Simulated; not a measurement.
## What DFT gives for KCuO₂

```
CELL_PARAMETERS angstrom
2.21083 5.94444 0.00000
2.21083 -5.94444 0.00000
0.00000 0.00000 -5.48407
ATOMIC_POSITIONS crystal
K 0.30000 0.70000 0.75000
K 0.70000 0.30000 0.25000
Cu 0.00000 0.00000 0.75000
Cu 0.00000 0.00000 0.25000
O 0.10600 0.89400 0.00000
O 0.89400 0.10600 0.50000
O 0.89400 0.10600 0.00000
O 0.10600 0.89400 0.50000
```

Level: r2SCAN, with U_eff = 1.03 eV on Cu d (all-electron-ortho-atomic projectors), collinear spin; 500 eV; 4×4×4 Γ-centred mesh; fermi-dirac occupations (width 0.1 eV); the program, fixed geometry.

The state carries no moments; the state need not be the lowest.

What is the band gap?

The gap is 1.19 eV, indirect or between spins (the least direct gap found is 1.55 eV).

Which orbitals make up the band edges?

Within 0.7 eV of the edges, the states project mainly on O p (74 %) and Cu d (23 %) below the gap and on O p (58 %) and Cu d (37 %) above it.

Give the Bader charges.

Bader charges in e: K +0.86, Cu +1.20, O -1.03. In the mean Cu gives up most and O takes most.

Is the cell too large or too small?

The pressure is -4.4 GPa (compression positive), so with the atoms held at these fractions the cell would first shrink; the forces are large, so a full relaxation may end otherwise. The principal stresses -6.4, -6.2, -0.6 GPa differ, so its shape would change too.

Which atom feels the largest force, and which way?

The largest is on O5 (and as large on other atoms): 0.92 eV/Å, components (0.00, -0.90, -0.18). It makes 59° with the line to a nearest neighbour, Cu3 at 1.86 Å.

Origin: a database entry at a rescaled volume. Caveats: the input typed no starting moments.

Cost: 100 s on 1 thread of Arm Neoverse V2, with other jobs on the host, peak memory 1.5 GiB (start from a saved density). The time holds forces, stress, Bader, DOS, bands, ELF.
